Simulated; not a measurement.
Runs of the program on WS2. It takes space group R3m (No. 160, trigonal). The conventional cell has a = 3.158 Å, b = 3.158 Å, c = 18.490 Å, α = 90.00°, β = 90.00°, γ = 120.00°. W (site symmetry 3m) is surrounded by 6 S at 2.39 to 2.42 Å. S (site symmetry 3m) has 3 W at 2.39 Å as nearest neighbours. Around S (site symmetry 3m) lie 3 W at 2.42 Å. Measurements of this composition are mostly on another form, of space group No. 194.

```tsv
task	level	potentials or basis	cell	k mesh	cutoff (eV)	smearing	basis error allowed	gap on the mesh (eV)	pressure (GPa)	largest force (eV/Å)
band structure	r2SCAN	all-electron LAPW, scalar-relativistic	as given	10 × 10 × 10	265	fermi-dirac 0.05 eV	0.002 eV/atom	1.18	2.6	(b)
single point	PBE	all-electron LAPW, scalar-relativistic	atoms moved at random, drawn with an rms of 0.05 Å	10 × 10 × 10	312	fermi-dirac 0.05 eV	0.001 eV/atom	1.03	8.7	1.94
single point	PBE	all-electron LAPW, scalar-relativistic	as given	10 × 10 × 10	289	fermi-dirac 0.05 eV	0.001 eV/atom	1.07	4.6	0.61
electric field gradients	PBE	all-electron PAW datasets made for the crystal	as given	10 × 10 × 10	300	fermi-dirac 0.05 eV	-	1.07	4.6	0.61
single point	PBE	all-electron LAPW, scalar-relativistic	as given	6 × 6 × 6	265	fermi-dirac 0.03 eV	0.002 eV/atom	(a)	4.7	0.61
```

Alike in all rows: no spin polarisation.

Task: Fill in the values left out.

Result: (a) 1.02; (b) 0.62.

Caveats: spin-orbit coupling is left out, which moves the levels of the heavy elements.

A k mesh can miss the band edges, and the runs leave out spin-orbit coupling on W.

The runs don't all hold the same shells in valence.

Timing: 5 timed runs behind this (inputs of 3 atoms) needed 31 s to 5.8 min of wall time each (median 79 s), on 2 threads of various Arm Neoverse and Intel Xeon processors. For example: r2SCAN band structure, 69 s; PBE single point (3 runs), 31 s to 5.8 min each. Launch command: `dft run input.yaml --threads 2 --pin off --max-ram 6144MiB --backend cpu --events-out ev --progress --plain --runs-dir out`. This isn't a like-for-like benchmark. The hosts were shared, so the times are rough. The program was a development build.
